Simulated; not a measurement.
LaZn across functionals

```xyz
2
Lattice="3.7500 0.0000 0.0000 0.0000 3.7500 0.0000 0.0000 0.0000 3.7500" Properties=species:S:1:pos:R:3 pbc="T T T"
La    1.8750    1.8750    1.8750
Zn    0.0000    0.0000    0.0000
```

Atoms are numbered in the order listed.

Conventional cell: a = 3.750 Å, b = 3.750 Å, c = 3.750 Å, α = 90.00°, β = 90.00°, γ = 90.00°. La (atom 1) has 8 Zn at 3.25 Å as nearest neighbours. Zn (atom 2) is surrounded by 8 La at 3.25 Å.

The cell is COD entry 9008827, as deposited and not checked against the literature; nothing was relaxed.

No spin–orbit coupling, which matters for the heavy atoms here.

One fixed cell is solved with several functionals by full-potential LAPW, scalar-relativistically. A positive pressure means that the functional wants a larger cell.

The runs use a Γ-centred 9×9×9 k mesh, Fermi–Dirac smearing of 0.05 eV, basis error target 1 meV/atom, no spin polarisation.

| setting | P (GPa) | lowest level at Γ above −25 eV, from the valence-band top or, without a gap, the Fermi level (eV) |
| --- | --- | --- |
| PBE | 0.66 | -16.18 |
| LDA | -4.02 | -16.13 |
| PBEsol | -2.19 | -16.12 |
| r²SCAN | 0.31 | -16.96 |

Time and hardware: 4 timed runs behind this (inputs of 2 atoms) took 11 to 27 s of wall time each, on one thread of Intel Xeon Platinum 8259CL (Skylake/Cascade Lake), where recorded. Some hosts were shared, so the times are rough. The program was a development build.
